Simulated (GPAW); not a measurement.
**PBEsol against LDA, r2SCAN over 10 crystals**

Computed band gap (eV) at each level. Gaps hold for the cell as given (a database cell, not always the measured one). They are the smaller of the mesh's gap and, where one was run, the band path's. Brackets give the space group and the cell's volume in Å³ per atom. Not every cell is the stable form of its formula. Spin polarisation and spin-orbit coupling are off unless named.

- PBEsol: GPAW (PAW data sets generated for this functional); cutoffs 600 to 800 eV; k meshes of 48 to 343 points
- LDA: GPAW (the program's PAW data sets (release 1.2.1) made for this functional); cutoffs 600 to 800 eV; k meshes of 48 to 343 points
- r2SCAN: GPAW (GPAW PAW data sets (gpaw-data 1.2.1), made for PBE); cutoffs 600 to 800 eV; k meshes of 48 to 512 points

```csv
crystal,PBEsol,LDA,r2SCAN
"Al2O3 (R3m, 5 atoms; 9.00)",4.19,4.23,5.13
TlI (Pm-3m; 36.99),1.49,?,1.92
CsH (Fm-3m; 32.40),2.14,1.95,2.67
"Mo2SeS3 (P3m1, 6 atoms; 19.56)",0.78,0.77,0.85
RbAu (Pm-3m; 34.41),0.11,?,0.49
"BaTiO3 (R3m, 5 atoms; 12.84)",2.37,2.33,2.80
"BaF2 (P6_3/mmc, 6 atoms; 17.81)",5.75,5.65,6.63
"BaBrF (P4/nmm, 6 atoms; 25.20)",4.74,4.64,5.40
"CaC2 (I4/mmm, 3 atoms; 15.97)",1.22,?,1.66
"BaH2 (P6_3/mmc, 6 atoms; 17.40)",1.46,1.35,2.16
```

Q: Estimate the LDA values left open from the trend in the other rows.

A: The rows shown shift by -0.10 eV in the median. The runs gave TlI 1.44; RbAu 0.10; CaC2 1.19 eV. Over all rows, from the values as printed: LDA lies below PBEsol in 9 of 10 crystals, with a median shift of -0.05 eV (-0.19 eV for CsH to +0.04 eV for Al2O3); a straight line gives LDA ≈ 0.99 × PBEsol - 0.04 eV with a scatter of 0.06 eV. No column holds spin-orbit coupling, which bears on the band edges of TlI, Mo2SeS3, RbAu, BaBrF. LDA stands for any of its common fits to the electron gas. Columns can differ in potentials, cutoffs, meshes and task within a row, which adds scatter of its own.

Wall times: LDA band structure (10 runs, 2 to 6 atoms), 33 s to 4.9 min each on one thread; r2SCAN single point (5 atoms), 3.2 min on one thread; PBEsol band structure (10 runs, 2 to 6 atoms), 37 s to 4.7 min each on one thread; r2SCAN band structure (9 runs, 2 to 6 atoms), 2.5 to 17 min each on 1 to 4 threads or MPI ranks. They ran on various AMD EPYC, Arm Neoverse and Intel Xeon processors. This isn't a like-for-like benchmark. The hosts were shared with other jobs.
